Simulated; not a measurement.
# GeO2: single points about a listed cell

How do energy, forces, pressure and gap of GeO2 change under further strains and shifts, distortions that keep the symmetry? Each case is one self-consistent run.

Method: DFT r2SCAN, scalar-relativistic, plane waves, PAW.

### 1 The system as given

The structure is trigonal, space group P3_121 (No. 152). The conventional cell has a = 4.989 Å, b = 4.989 Å, c = 5.653 Å, α = 90.00°, β = 90.00°, γ = 120.00°. Around Ge (site symmetry 2) lie 4 O at 1.74 Å. Around O (site symmetry 1) lie 2 Ge at 1.74 Å.

As a file:

```
CELL_PARAMETERS angstrom
4.98900 0.00000 0.00000
-2.49450 4.32060 0.00000
0.00000 0.00000 5.65270
ATOMIC_POSITIONS crystal
Ge 0.45124 0.00000 0.33333
Ge 0.00000 0.45124 0.66667
Ge 0.54876 0.54876 0.00000
O 0.39740 0.30220 0.24285
O 0.69780 0.09520 0.57618
O 0.90480 0.60260 0.90952
O 0.30220 0.39740 0.75715
O 0.09520 0.69780 0.42382
O 0.60260 0.90480 0.09048
```

The structure comes from the Crystallography Open Database.

### 2 A distortion that keeps the symmetry

Against the listed cell: strain xx, yy, zz, yz, xz, xy = +3.6, +3.6, +0.6, +0.0, +0.0, +0.0 %; atoms moved by 0.03 Å root mean square, at most 0.03 Å.

Contents of input.yaml:

```yaml
crystal:
  lattice:
    - [5.16965169, 0.0, 0.0]
    - [-2.584825845, 4.4770496923, 0.0]
    - [0.0, 0.0, 5.687803267]
  atoms:
    - { symbol: Ge, position: [0.4544363206, 0.0, 0.3333333333] }
    - { symbol: Ge, position: [0.0, 0.4544363206, 0.6666666667] }
    - { symbol: Ge, position: [0.5455636794, 0.5455636794, 0.0] }
    - { symbol: O, position: [0.4034340429, 0.304053248, 0.2468430145] }
    - { symbol: O, position: [0.695946752, 0.0993807949, 0.5801763478] }
    - { symbol: O, position: [0.9006192051, 0.5965659571, 0.9135096812] }
    - { symbol: O, position: [0.304053248, 0.4034340429, 0.7531569855] }
    - { symbol: O, position: [0.0993807949, 0.695946752, 0.4198236522] }
    - { symbol: O, position: [0.5965659571, 0.9006192051, 0.0864903188] }
basis:
  ecutwfc: 500
kpoints:
  mp_grid: { grid: [6, 6, 4] }
hamiltonian:
  xc: r2scan
scf:
  occupations: { method: gaussian, width: 0.02 }
output:
  forces: true
  stress: true
  eigenvalues: true
```

On the command line:

```
> dft run input.yaml --threads 2 --pin off --max-ram 6144MiB --backend cpu --events-out ev --progress --plain --runs-dir out
```

Standard output (excerpt; [...] marks lines left out):

```text
Warning: RAYON_NUM_THREADS=2 ignored (pool sized by the plan → 2); use --threads N
[...]
Pseudopotentials: kind: paw
Pseudopotential: Ge, paw, valence charge 14, recommended cutoff 500 eV (meta_gga), Ge.paw
Pseudopotential: O, paw, valence charge 6, recommended cutoff 500 eV (meta_gga), O.paw
Functional definition: r2SCAN
[...]
Crystal: 9 atoms, lattice volume = 131.643 Å³
Basis set: ecut = 500 eV, 3345 PW (Γ), exchange–correlation on 160×160×180 points (64 copies of the dense FFT grid, shifted against one another)
Bands: 48, of which v1, the nominal top of the filled ones, is band 39 counted from 1 (38 counted from 0)
Symmetry: 6 space group operations
Space group: P3121 (ITA 152), of the structure as read, at distance tolerance 5.1e-5 Å
k-points: 24 of 144 (time reversal used)
[...]
SCF iter   1: F=—  HF=-16320.100278 eV  |F-HF|=—  |Δ(HF+E_count)|=         —  Δρ=8.64e-3  dr2=5.87e-2  dr2_τ=4.25e-1  ethr=1.77e-3  ⟨swp⟩=6.0  Hψ=4426  notcnv=0  defer=6
[...]
SCF iter   7: F=-16320.182396 eV  HF=-16320.182396 eV  |F-HF|=1.31e-8  |Δ(HF+E_count)|=   8.16e-8  Δρ=2.98e-6  dr2=1.69e-8  dr2_τ=6.53e-10  ethr=1.28e-10  ⟨swp⟩=9.0  Hψ=4563  notcnv=0
[...]
SCF converged after 7 iterations
Free energy (F): -16320.182396 eV
[...]
E sigma→0 (E₀):  -16320.182396 eV
Fermi energy:    4.361234 eV
[...]
--- Forces (eV/Å), atoms counted from 1 ---
  atom   1  Ge    -0.28823697     0.00000000     0.00000000
  atom   2  Ge     0.14411848    -0.24962054     0.00000000
  atom   3  Ge     0.14411848     0.24962054     0.00000000
  atom   4  O      0.53278345    -0.36664222    -0.30797966
  atom   5  O      0.05112975     0.64472511    -0.30797966
  atom   6  O     -0.58391320    -0.27808289    -0.30797966
  atom   7  O     -0.58391320     0.27808289     0.30797966
  atom   8  O      0.53278345     0.36664222     0.30797966
[...]
--- Stress (GPa, compression-positive) ---
       -9.784730       0.000000       0.000000
        0.000000      -9.784730      -0.000000
        0.000000      -0.000000      -7.277006
  P = ⅓ Tr σ = -8.9488 GPa (-89.488 kbar)
--- Band table (eV; the first three rows and the last of 24) ---
[...]
```

It took 14 s on 2 threads of Arm Neoverse V1, shared host; peak memory 0.66 GiB.

### 3 A distortion that keeps the symmetry

The change: strain xx, yy, zz, yz, xz, xy = +1.1, +1.1, +7.1, +0.0, +0.0, +0.0 %; atoms moved by 0.25 Å root mean square, at most 0.39 Å.

Contents of input.yaml:

```yaml
crystal:
  lattice:
    - [5.04392889, 0.0, 0.0]
    - [-2.521964445, 4.3681705536, 0.0]
    - [0.0, 0.0, 6.054098227]
  atoms:
    - { symbol: Ge, position: [0.3731621782, 0.0, 0.3333333333] }
    - { symbol: Ge, position: [0.0, 0.3731621782, 0.6666666667] }
    - { symbol: Ge, position: [0.6268378218, 0.6268378218, 0.0] }
    - { symbol: O, position: [0.4141485226, 0.2946064923, 0.2568919321] }
    - { symbol: O, position: [0.7053935077, 0.1195420303, 0.5902252654] }
    - { symbol: O, position: [0.8804579697, 0.5858514774, 0.9235585988] }
    - { symbol: O, position: [0.2946064923, 0.4141485226, 0.7431080679] }
    - { symbol: O, position: [0.1195420303, 0.7053935077, 0.4097747346] }
    - { symbol: O, position: [0.5858514774, 0.8804579697, 0.0764414012] }
basis:
  ecutwfc: 500
kpoints:
  mp_grid: { grid: [6, 6, 4] }
hamiltonian:
  xc: r2scan
scf:
  occupations: { method: gaussian, width: 0.02 }
output:
  forces: true
  stress: true
  eigenvalues: true
```

On the command line:

```
> dft run input.yaml --threads 2 --pin off --max-ram 6144MiB --backend cpu --events-out ev --progress --plain --runs-dir out
```

Standard output (excerpt; [...] marks lines left out):

```text
Warning: RAYON_NUM_THREADS=2 ignored (pool sized by the plan → 2); use --threads N
[...]
Pseudopotentials: kind: paw
Pseudopotential: Ge, paw, valence charge 14, recommended cutoff 500 eV (meta_gga), Ge.paw
Pseudopotential: O, paw, valence charge 6, recommended cutoff 500 eV (meta_gga), O.paw
Functional definition: r2SCAN
[...]
Crystal: 9 atoms, lattice volume = 133.388 Å³
Basis set: ecut = 500 eV, 3389 PW (Γ), exchange–correlation on 160×160×180 points (64 copies of the dense FFT grid, shifted against one another)
Bands: 48, of which v1, the nominal top of the filled ones, is band 39 counted from 1 (38 counted from 0)
Symmetry: 6 space group operations
Space group: P3121 (ITA 152), of the structure as read, at distance tolerance 5.1e-5 Å
k-points: 24 of 144 (time reversal used)
[...]
SCF converged after 7 iterations
Free energy (F): -16308.563693 eV
[...]
E sigma→0 (E₀):  -16308.563693 eV
Fermi energy:    4.212326 eV
[...]
--- Forces (eV/Å), atoms counted from 1 ---
  atom   1  Ge    11.40166416    -0.00000000     0.00000000
  atom   2  Ge    -5.70083208     9.87413081    -0.00000000
  atom   3  Ge    -5.70083208    -9.87413081    -0.00000000
  atom   4  O     -4.76823625    12.41378315    -5.46231768
  atom   5  O     -8.36653344   -10.33630529    -5.46231768
  atom   6  O     13.13476969    -2.07747785    -5.46231768
  atom   7  O     13.13476969     2.07747785     5.46231768
  atom   8  O     -4.76823625   -12.41378315     5.46231768
[...]
--- Stress (GPa, compression-positive) ---
       57.102859      -0.000000       0.000000
        0.000000      57.102859      -0.000000
        0.000000      -0.000000      -0.633346
  P = ⅓ Tr σ = 37.8575 GPa (378.575 kbar)
--- Band table (eV; the first three rows and the last of 24) ---
[...]
```

It took 14 s on 2 threads of Arm Neoverse V1, shared host; peak memory 0.66 GiB.

### 4 Again, with dr2_threshold 1.0e-09, chi_scale 0.0

input.yaml, as its differences from that of step 3:

```diff
@@ -23,5 +23,7 @@
   occupations: { method: gaussian, width: 0.02 }
+  convergence: { dr2_threshold: 1.0e-09 }
+  initial_density: { chi_scale: 0.0 }
 output:
   forces: true
+  eigenvalues: true
   stress: true
-  eigenvalues: true
```

On the command line:

```
> dft run input.yaml --threads 2 --pin off --max-ram 6144MiB --backend cpu --events-out ev --progress --plain --runs-dir out
```

Standard output (excerpt; [...] marks lines left out):

```text
Warning: output.stress: scf.convergence.dr2_threshold = 1e-9 eV is looser than the 9e-10 eV advised for a printed stress (1e-10 eV for each atom of the cell: 9). What an SCF threshold leaves in a stress goes as its square root, and in the free energy as the threshold itself, and one [...]
Warning: RAYON_NUM_THREADS=2 ignored (pool sized by the plan → 2); use --threads N
[...]
Pseudopotentials: kind: paw
Pseudopotential: Ge, paw, valence charge 14, recommended cutoff 500 eV (meta_gga), Ge.paw
Pseudopotential: O, paw, valence charge 6, recommended cutoff 500 eV (meta_gga), O.paw
Functional definition: r2SCAN
[...]
Crystal: 9 atoms, lattice volume = 133.388 Å³
Basis set: ecut = 500 eV, 3389 PW (Γ), exchange–correlation on 160×160×180 points (64 copies of the dense FFT grid, shifted against one another)
Bands: 48, of which v1, the nominal top of the filled ones, is band 39 counted from 1 (38 counted from 0)
Symmetry: 6 space group operations
Space group: P3121 (ITA 152), of the structure as read, at distance tolerance 5.1e-5 Å
[...]
SCF iter  10: F=-16308.563693 eV  HF=-16308.563693 eV  |F-HF|=6.18e-11  |Δ(HF+E_count)|=   2.34e-9  Δρ=1.60e-7  dr2=3.80e-11  dr2_τ=2.30e-12  ethr=1.28e-12  ⟨swp⟩=9.0  Hψ=4308  notcnv=0
[...]
SCF converged after 10 iterations
Free energy (F): -16308.563693 eV
[...]
E sigma→0 (E₀):  -16308.563693 eV
Fermi energy:    4.212211 eV
[...]
--- Forces (eV/Å), atoms counted from 1 ---
  atom   1  Ge    11.40148973    -0.00000000     0.00000000
  atom   2  Ge    -5.70074487     9.87397975    -0.00000000
  atom   3  Ge    -5.70074487    -9.87397975    -0.00000000
  atom   4  O     -4.76816996    12.41367229    -5.46227397
  atom   5  O     -8.36647058   -10.33619246    -5.46227397
  atom   6  O     13.13464054    -2.07747983    -5.46227397
  atom   7  O     13.13464054     2.07747983     5.46227397
  atom   8  O     -4.76816996   -12.41367229     5.46227397
[...]
--- Stress (GPa, compression-positive) ---
       57.102410      -0.000000       0.000000
        0.000000      57.102410      -0.000000
        0.000000      -0.000000      -0.633255
  P = ⅓ Tr σ = 37.8572 GPa (378.572 kbar)
--- Band table (eV; the first three rows and the last of 24) ---
[...]
```

Run time: 16 s. Hardware: 2 threads of Arm Neoverse V1, shared host; peak memory 0.65 GiB.

| run | ending | energy change | pressure (GPa) | gap (eV) | force (eV/Å) | cycles | time |
| --- | --- | --- | --- | --- | --- | --- | --- |
| step 3 | converged | 0 | 37.9 | 4.14 | 14.38 | 7 | 14 s |
| variant | converged | 0.0 meV/atom | 37.9 | 4.14 | 14.38 | 10 | 16 s |

Same state: the changed convergence setting and start leaves the energy within 0.5 meV/atom. Cost: 10 SCF cycles against 7.

### 5 Strain and moves within the space group

The change: strain xx, yy, zz, yz, xz, xy = -0.6, -0.6, -6.6, +0.0, +0.0, +0.0 %; atoms moved by 0.06 Å root mean square, at most 0.07 Å.

Contents of input.yaml:

```yaml
crystal:
  lattice:
    - [4.9595649, 0.0, 0.0]
    - [-2.47978245, 4.2951091951, 0.0]
    - [0.0, 0.0, 5.28018707]
  atoms:
    - { symbol: Ge, position: [0.4592523337, 0.0, 0.3333333333] }
    - { symbol: Ge, position: [0.0, 0.4592523337, 0.6666666667] }
    - { symbol: Ge, position: [0.5407476663, 0.5407476663, 0.0] }
    - { symbol: O, position: [0.4018652806, 0.3016069341, 0.2316194085] }
    - { symbol: O, position: [0.6983930659, 0.1002583465, 0.5649527418] }
    - { symbol: O, position: [0.8997416535, 0.5981347194, 0.8982860751] }
    - { symbol: O, position: [0.3016069341, 0.4018652806, 0.7683805915] }
    - { symbol: O, position: [0.1002583465, 0.6983930659, 0.4350472582] }
    - { symbol: O, position: [0.5981347194, 0.8997416535, 0.1017139249] }
basis:
  ecutwfc: 500
kpoints:
  mp_grid: { grid: [6, 6, 4] }
hamiltonian:
  xc: r2scan
scf:
  occupations: { method: gaussian, width: 0.02 }
output:
  forces: true
  stress: true
  eigenvalues: true
  populations: true
```

On the command line:

```
> dft run input.yaml --threads 2 --pin off --max-ram 6144MiB --backend cpu --events-out ev --progress --plain --runs-dir out
```

Standard output (excerpt; [...] marks lines left out):

```text
Warning: RAYON_NUM_THREADS=2 ignored (pool sized by the plan → 2); use --threads N
[...]
Pseudopotentials: kind: paw
Pseudopotential: Ge, paw, valence charge 14, recommended cutoff 500 eV (meta_gga), Ge.paw
Pseudopotential: O, paw, valence charge 6, recommended cutoff 500 eV (meta_gga), O.paw
Functional definition: r2SCAN
[...]
Crystal: 9 atoms, lattice volume = 112.478 Å³
Basis set: ecut = 500 eV, 2845 PW (Γ), exchange–correlation on 160×160×160 points (64 copies of the dense FFT grid, shifted against one another)
Bands: 48, of which v1, the nominal top of the filled ones, is band 39 counted from 1 (38 counted from 0)
Symmetry: 6 space group operations
Space group: P3121 (ITA 152), of the structure as read, at distance tolerance 4.8e-5 Å
k-points: 24 of 144 (time reversal used)
[...]
  atom   1  Ge    -5.53542261     0.00000000     0.00000000
  atom   2  Ge     2.76771130    -4.79381660    -0.00000000
  atom   3  Ge     2.76771130     4.79381660     0.00000000
  atom   4  O     -0.41198127    -3.28280414     4.42719502
  atom   5  O      3.04898241     1.28461583     4.42719502
  atom   6  O     -2.63700115     1.99818831     4.42719502
  atom   7  O     -2.63700115    -1.99818831    -4.42719502
  atom   8  O     -0.41198127     3.28280414    -4.42719502
[...]
--- Stress (GPa, compression-positive) ---
       19.549294       0.000000       0.000000
        0.000000      19.549294      -0.000000
        0.000000      -0.000000      52.000900
  P = ⅓ Tr σ = 30.3665 GPa (303.665 kbar)
--- Band table (eV; the first three rows and the last of 24) ---
[...]
--- Löwdin populations: 9 sites ---
  site symbol       q [e]
     0     Ge     12.2509
     1     Ge     12.2509
     2     Ge     12.2509
     3      O      6.8038
     4      O      6.8038
     5      O      6.8038
     6      O      6.8038
     7      O      6.8038
     8      O      6.8038
  spilling = 0.005438 (of n_electrons = 78.000000)
```

It took 17 s on 2 threads of Arm Neoverse V1, shared host; peak memory 0.62 GiB.

Site by site:

| atom | Löwdin electrons |
| --- | --- |
| Ge1 | 12.25 |
| Ge2 | 12.25 |
| Ge3 | 12.25 |
| O4 | 6.80 |
| O5 | 6.80 |
| O6 | 6.80 |
| O7 | 6.80 |
| O8 | 6.80 |
| O9 | 6.80 |

The Löwdin counts miss 0.42 of the 78 electrons, which the atomic orbitals do not span, so they are no charges.

### 6 Variant: accuracy high, ecutwfc left out

input.yaml, as its differences from that of step 5:

```diff
@@ -15,4 +15,2 @@
     - { symbol: O, position: [0.5981347194, 0.8997416535, 0.1017139249] }
-basis:
-  ecutwfc: 500
 kpoints:
@@ -25,4 +23,4 @@
   forces: true
+  eigenvalues: true
   stress: true
-  eigenvalues: true
-  populations: true
+accuracy: high
```

On the command line:

```
> dft run input.yaml --threads 2 --pin off --max-ram 6144MiB --backend cpu --events-out ev --progress --plain --runs-dir out
```

Standard output (excerpt; [...] marks lines left out):

```text
Warning: RAYON_NUM_THREADS=2 ignored (pool sized by the plan → 2); use --threads N
[...]
Pseudopotentials: kind: paw
Pseudopotential: Ge, paw, valence charge 14, recommended cutoff 500 eV (meta_gga), Ge.paw
Pseudopotential: O, paw, valence charge 6, recommended cutoff 500 eV (meta_gga), O.paw
Functional definition: r2SCAN
[...]
Crystal: 9 atoms, lattice volume = 112.478 Å³
Basis set: ecut = 500 eV, 2845 PW (Γ), exchange–correlation on 225×225×225 points (125 copies of the dense FFT grid, shifted against one another)
Bands: 48, of which v1, the nominal top of the filled ones, is band 39 counted from 1 (38 counted from 0)
Symmetry: 6 space group operations
Space group: P3121 (ITA 152), of the structure as read, at distance tolerance 4.8e-5 Å
k-points: 24 of 144 (time reversal used)
[...]
SCF converged after 9 iterations
Free energy (F): -16318.142375 eV
[...]
E sigma→0 (E₀):  -16318.142375 eV
Fermi energy:    6.750208 eV
[...]
--- Forces (eV/Å), atoms counted from 1 ---
  atom   1  Ge    -5.53536175     0.00000000    -0.00000000
  atom   2  Ge     2.76768087    -4.79376389    -0.00000000
  atom   3  Ge     2.76768087     4.79376389     0.00000000
  atom   4  O     -0.41193341    -3.28278217     4.42715064
  atom   5  O      3.04893946     1.28464629     4.42715064
  atom   6  O     -2.63700605     1.99813588     4.42715064
  atom   7  O     -2.63700605    -1.99813588    -4.42715064
  atom   8  O     -0.41193341     3.28278217    -4.42715064
[...]
--- Stress (GPa, compression-positive) ---
       19.549096       0.000000       0.000000
        0.000000      19.549096      -0.000000
        0.000000      -0.000000      52.000496
  P = ⅓ Tr σ = 30.3662 GPa (303.662 kbar)
--- Band table (eV; the first three rows and the last of 24) ---
[...]
```

Run time: 17 s. Hardware: 2 threads of Arm Neoverse V1, shared host; peak memory 1.1 GiB.

| run | ending | energy change | pressure (GPa) | gap (eV) | force (eV/Å) | cycles | time |
| --- | --- | --- | --- | --- | --- | --- | --- |
| step 5 | converged | 0 | 30.4 | 5.26 | 5.54 | 7 | 17 s |
| variant | converged | 0.0 meV/atom | 30.4 | 5.26 | 5.54 | 9 | 17 s |

Changing the accuracy level hardly moves the energy: 0.0 meV/atom.

### 7 All points side by side

| step | case | energy (meV/atom) | pressure (GPa) | largest force (eV/Å) | gap on the mesh (eV) |
| --- | --- | --- | --- | --- | --- |
|  | listed cell, run earlier | 0 | 1.6 | 0.15 | 4.30 |
| 2 | a distortion that keeps the symmetry | +29.6 | -8.9 | 0.72 | 3.63 |
| 3 | a distortion that keeps the symmetry | +1320.6 | 37.9 | 14.38 | 4.14 |
| 5 | strain and moves within the space group | +256.3 | 30.4 | 5.54 | 5.26 |

Energies are counted from the listed cell, with the smearing taken to zero. 

What this shows: At the listed geometry the pressure is 1.6 GPa and the largest force 0.15 eV/Å: not this functional's equilibrium. No comparable point lies below the listed cell. The costliest is step 3, at 1321 meV/atom. Among the distorted cells of the listed formula and level the largest force, 14.38 eV/Å, comes in step 3, shared by 6 atoms. Among the distorted cells of the listed formula and level the gap runs from 3.63 eV to 5.26 eV.

The gaps are Kohn-Sham values of a semilocal functional, not quasiparticle or optical gaps.
